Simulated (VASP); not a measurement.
# Band structure: plane-wave cutoff (eV) in 6 materials

VASP 6.6.1, band structure with PBE. Wanted: band energies at the path's corners within 0.006 eV; smallest gap over path and mesh within 0.003 eV.

For each material the setting was tightened step by step while the others stayed fixed. A value counts as enough if it and every tighter one keep the quantity within half of the tolerance of the tightest run.

| Material | Band energies at the path's corners: plane-wave cutoff (eV) | Smallest gap over path and mesh: plane-wave cutoff (eV) |
|---|---|---|
| SnSe₂ (sheet) | 240 | 240 |
| SnSe₂ (P-3m1) | 240 | 240 |
| NaI (Fm-3m) | 300 | 420 |
| SiC (P6_3mc) | 460 | 400 |
| BaTiO₃ (Amm2) | 460 | 460 |
| BN (sheet) | 520 | 460 |

## The tuned input of one series: SiC (P6_3mc), band structure

PBE; PAW potentials Si, C (PBE set).

INCAR:
```
SYSTEM = SiC
GGA      = PE             ! functional
ISMEAR   = 0              ! smearing method
SIGMA    = 0.03           ! smearing width, eV
LWAVE    = .FALSE.        ! write WAVECAR
LCHARG   = .FALSE.        ! write CHGCAR
NBANDS   = 12             ! bands
PREC     = SingleN        ! precision mode
LASPH    = .FALSE.        ! aspherical terms in the spheres
LREAL    = .FALSE.        ! projectors in reciprocal space
ALGO     = Normal         ! electronic algorithm
EDIFF    = 1E-4           ! SCF threshold, eV
NELM     = 120            ! most SCF steps
GGA_COMPAT= .FALSE.      
ENCUT    = 460            ! plane-wave cutoff, eV
EFERMI   = MIDGAP        
```

KPOINTS:
```
Automatic mesh
0
Gamma
  7 7 4
  0 0 0
```

KPOINTS_OPT:
```
path GMKGALHA,LM,KH
5
line-mode
reciprocal
 0.0000000000  0.0000000000  0.0000000000  G
 0.5000000000  0.0000000000  0.0000000000  M

 0.5000000000  0.0000000000  0.0000000000  M
 0.3333333333  0.3333333333  0.0000000000  K

 0.3333333333  0.3333333333  0.0000000000  K
 0.0000000000  0.0000000000  0.0000000000  G

 0.0000000000  0.0000000000  0.0000000000  G
 0.0000000000  0.0000000000  0.5000000000  A

 0.0000000000  0.0000000000  0.5000000000  A
 0.5000000000  0.0000000000  0.5000000000  L

 0.5000000000  0.0000000000  0.5000000000  L
 0.3333333333  0.3333333333  0.5000000000  H

 0.3333333333  0.3333333333  0.5000000000  H
 0.0000000000  0.0000000000  0.5000000000  A

 0.5000000000  0.0000000000  0.5000000000  L
 0.5000000000  0.0000000000  0.0000000000  M

 0.3333333333  0.3333333333  0.0000000000  K
 0.3333333333  0.3333333333  0.5000000000  H
```

POSCAR:
```
SiC
1.0
    3.0760000000      0.0000000000      0.0000000000
   -1.5380000000      2.6638941420      0.0000000000
    0.0000000000      0.0000000000      5.0480000000
Si C
2 2
Direct
    0.6666666667      0.3333333333      0.5000000000
    0.3333333333      0.6666666667      0.0000000000
    0.6666666667      0.3333333333      0.8850000000
    0.3333333333      0.6666666667      0.3850000000
```

Commands:
```
cat potpaw_PBE.64/Si/POTCAR potpaw_PBE.64/C/POTCAR > POTCAR
mpirun -np 1 vasp_std > vasp.out
```

Timing: 6 timed runs behind this (PBE relaxation; inputs of 2 to 5 atoms) took 13 min to 2.4 h of wall time each (median 26 min), on one MPI rank of various Intel Xeon processors. The hosts were shared with other jobs.
